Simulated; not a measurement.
Wanted: the native input for a run.

```
Task                : relaxation of cell and atoms
Functional          : PBEsol
Dispersion          : D3(BJ)
Potentials or basis : built-in PAW
Cutoff              : 420 eV (not typed: the program's choice for these potentials)
k mesh              : 7 × 7 × 7
Occupations         : fermi-dirac, width 0.05 eV
Spin                : collinear spin, ferromagnetic start
Starting moments    : [7.0, 0.0, 0.0, 0.0] μB
```

The system is GdPd3.

```
CELL_PARAMETERS angstrom
4.08000 0.00000 0.00000
0.00000 4.08000 0.00000
0.00000 0.00000 4.08000
ATOMIC_POSITIONS crystal
Gd 0.00000 0.00000 0.00000
Pd 0.50000 0.50000 0.00000
Pd 0.50000 0.00000 0.50000
Pd 0.00000 0.50000 0.50000
```

One way to write it, as run:

input.yaml

```yaml
crystal:
  lattice:
    - [4.08, 0.0, 0.0]
    - [0.0, 4.08, 0.0]
    - [0.0, 0.0, 4.08]
  atoms:
    - { symbol: Gd, position: [0.0, 0.0, 0.0], spin: 7.0 }
    - { symbol: Pd, position: [0.5, 0.5, 0.0] }
    - { symbol: Pd, position: [0.5, 0.0, 0.5] }
    - { symbol: Pd, position: [0.0, 0.5, 0.5] }
hamiltonian:
  xc: pbesol
  pseudopotentials: { kind: paw }
  dispersion: d3bj
magnetization:
  spin_polarized: true
kpoints:
  mp_grid: { grid: [7, 7, 7] }
scf:
  occupations: { method: fermi_dirac, width: 0.05 }
output:
  forces: true
  stress: true
relax:
  f_tol: 0.01
  max_steps: 40
  cell: { stress_tol: 0.05 }
```

Potentials or basis: built-in PAW.

The run is started by

```console
$ dft run input.yaml --threads 2 --pin off --max-ram 5632MiB --backend cpu --events-out ev --progress --plain --runs-dir out
```

Results of the run:

The relaxed volume is 16.19 Å³/atom, the relaxed cell is a = 4.016 Å, b = 4.016 Å, c = 4.016 Å, α = 90.00°, β = 90.00°, γ = 90.00° and the space group after relaxing (to 0.05 Å) is Pm-3m (No. 221). The energy gained by relaxing is 17.9 meV/atom. The ionic steps are 5. The pressure after relaxing is 0.0 GPa and the net moment is 7.05 μB per cell. The absolute moment is 7.06 μB per cell. The site moments are Gd +6.91; Pd +0.01 μB.

Caveat: the plane-wave basis is chosen anew once the cell has moved, so the energies of steps on either side of that aren't comparable; without U or exact exchange the f levels are misplaced, which can close gaps and shift moments and volumes; the PAW data sets come from PBE, with cores solved anew for the run's functional, which leaves a small shift of forces and pressure.

Wall time 25 s on 2 threads of Intel(R) Xeon(R) Platinum 8375C CPU @ 2.90GHz (Ice Lake), on a shared host, peak memory 0.47 GiB.
